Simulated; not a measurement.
Cd2TeSe (P3m1) from a database structure, relaxed with r2SCAN. Space group P3m1 (No. 156), trigonal; conventional cell a = 4.487 Å, c = 7.339 Å, 32.00 Å³ an atom. Around Cd lie 1 Se at 2.66 Å and 3 Te at 2.80 Å; around Cd lie 3 Se at 2.71 Å and 1 Te at 2.84 Å; around Te lie 4 Cd at 2.80–2.84 Å; around Se lie 4 Cd at 2.66–2.71 Å.

The axes x, y and z are those of this cell:
```
CELL_PARAMETERS angstrom
4.48741 0.00000 0.00000
-2.24371 3.88621 0.00000
0.00000 0.00000 7.33920
ATOMIC_POSITIONS crystal
Cd 0.66667 0.33333 0.48355
Cd 0.00000 0.00000 0.01510
Te 0.00000 0.00000 0.62780
Se 0.66667 0.33333 0.12155
```

Unstrained: With r2SCAN the gap is 0.665 eV and direct, at Γ. HSE06 gives a direct gap of 1.043 eV at Γ. Meshes: r2SCAN 6×6×4, HSE06 6×6×2. Strains are changes of length per length, and xy shears are angles. After each strain the atoms were relaxed again with r2SCAN within the symmetry that the strain leaves, so tilts or polar shifts that break it weren't tested; points keep the names that they have in the unstrained zone. Spin-unpolarised throughout; all numbers are computed.

Problem. Estimate what uniaxial -5.24 % along z, other directions held does to the gap.

Solution. r2SCAN: the gap goes from 0.665 to 0.810 eV (+0.145 eV); with r2SCAN the top three valence levels at Γ, grouped 2+1 from the top over 343 meV, become 2+1 over 139 meV. HSE06: the gap goes from 1.043 to 1.194 eV (+0.151 eV). The r2SCAN energy rises by 21.1 meV an atom.

Problem. Apply uniaxial +0.91 % along x, other directions held. How far does the gap move, against the unstrained cell?

Solution. r2SCAN: the gap goes from 0.665 to 0.641 eV (-0.024 eV); with r2SCAN the top three valence levels at Γ, grouped 2+1 from the top over 343 meV, become 1+1+1 over 334 meV. HSE06: the gap goes from 1.043 to 1.016 eV (-0.027 eV). The r2SCAN energy rises by 0.5 meV an atom.

Problem. Estimate what isotropic -2.56 % on every length does to the gap.

Solution. r2SCAN: the gap goes from 0.665 to 0.779 eV (+0.114 eV); with r2SCAN the top three valence levels at Γ, grouped 2+1 from the top over 343 meV, become 2+1 over 400 meV. HSE06: the gap goes from 1.043 to 1.172 eV (+0.129 eV). The r2SCAN energy rises by 28.9 meV an atom.

Problem. Apply xy shear, engineering strain (angle) -0.42 %. How far does the gap move, against the unstrained cell?

Solution. r2SCAN: the gap goes from 0.665 to 0.655 eV (-0.010 eV); with r2SCAN the top three valence levels at Γ, grouped 2+1 from the top over 343 meV, become 1+1+1 over 353 meV. HSE06: the gap goes from 1.043 to 1.033 eV (-0.010 eV). The r2SCAN energy rises by 0.0 meV an atom.

No spin-orbit coupling is included; it can move band edges with weight on the heavy atoms by tenths of an eV.

The meshes of the hybrids are coarse, so their gaps aren't converged to the digits shown.

The splittings at Γ are without spin-orbit coupling, which regroups them where it is of like size or larger.

Wall-clock times with 4 atoms in the input: r2SCAN single point (5 runs), 7.1 to 25 s each; HSE06 single point (5 runs), 71 s to 2.9 min each. They ran on 4 threads of Arm Neoverse V2. Launch command: `dft run input.yaml --threads 4 --pin off --max-ram 4608MiB --backend cpu --events-out ev --progress --plain --runs-dir out`. This isn't a like-for-like benchmark. The hosts were shared, and the program was a development build.
